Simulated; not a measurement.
CsCaF3 (Pm-3m) from a database structure, relaxed with r2SCAN, was run in a plane-wave code under altered settings. All numbers are computed, without spin polarisation but where a row says otherwise.

```yaml
crystal:
  lattice:
    - [4.51609, 0.00000, 0.00000]
    - [0.00000, 4.51609, 0.00000]
    - [0.00000, 0.00000, 4.51609]
  atoms:
    - { symbol: Cs, position: [0.00000, 0.00000, 0.00000] }
    - { symbol: Ca, position: [0.50000, 0.50000, 0.50000] }
    - { symbol: F, position: [0.00000, 0.50000, 0.50000] }
    - { symbol: F, position: [0.50000, 0.00000, 0.50000] }
    - { symbol: F, position: [0.50000, 0.50000, 0.00000] }
```

The base run's other keys:
```yaml
kpoints:
  mp_grid: { grid: [4, 4, 4] }
hamiltonian:
  xc: hse06
scf:
  occupations: { method: fixed }
  n_extra_bands: 5
```

It takes 12 iterations with 1791 plane waves at 420 eV and 10 k points, and leaves a mean stress of +1.05 GPa. The gap over this mesh is 9.243 eV. It ran on 4 threads of Arm Neoverse V1, on a shared host.

Outcomes, with energy and stress as changes against the base:
```
                                 setting    outcome  ΔF (meV/atom)  Δ mean stress (GPa)  gap on the mesh (eV)  iterations  wall time
PBE hybrid, exx coeff 1.0, omega 0.1 1/Å  converged              –                 -3.5                17.022          21       21 s
              hamiltonian.dispersion: d4  converged            -92                 -0.8                 9.243          12       15 s
```
A dash marks a value that wasn't obtained or can't be compared. Stress is positive in compression. The base took 16 s.

- PBE hybrid, exx coeff 1.0, omega 0.1 1/Å. That is 100 % exact exchange, screened with ω = 0.1 1/Å, against HSE06's 25 % screened at 0.208 1/Å. The mean stress moves by -3.5 GPa and the gap on the mesh by +7.779 eV (to 17.022). Totals of different functionals aren't comparable. The program warns that on this mesh the truncation of the exchange isn't bounded, so part of the change can be an error of the mesh.
- hamiltonian.dispersion: d4. The free energy moves by -92 meV an atom, the mean stress by -0.8 GPa and the gap on the mesh by 0.000 eV (to 9.243). D4, pair terms with charge-dependent coefficients and a three-body term, adds to energy, forces and stress after the SCF and leaves the bands alone.

The runs are scalar-relativistic, without spin-orbit coupling.

The stress of a hybrid is loosely converged in these runs.

The meshes of the hybrids are coarse, so their gaps aren't converged to the digits shown.
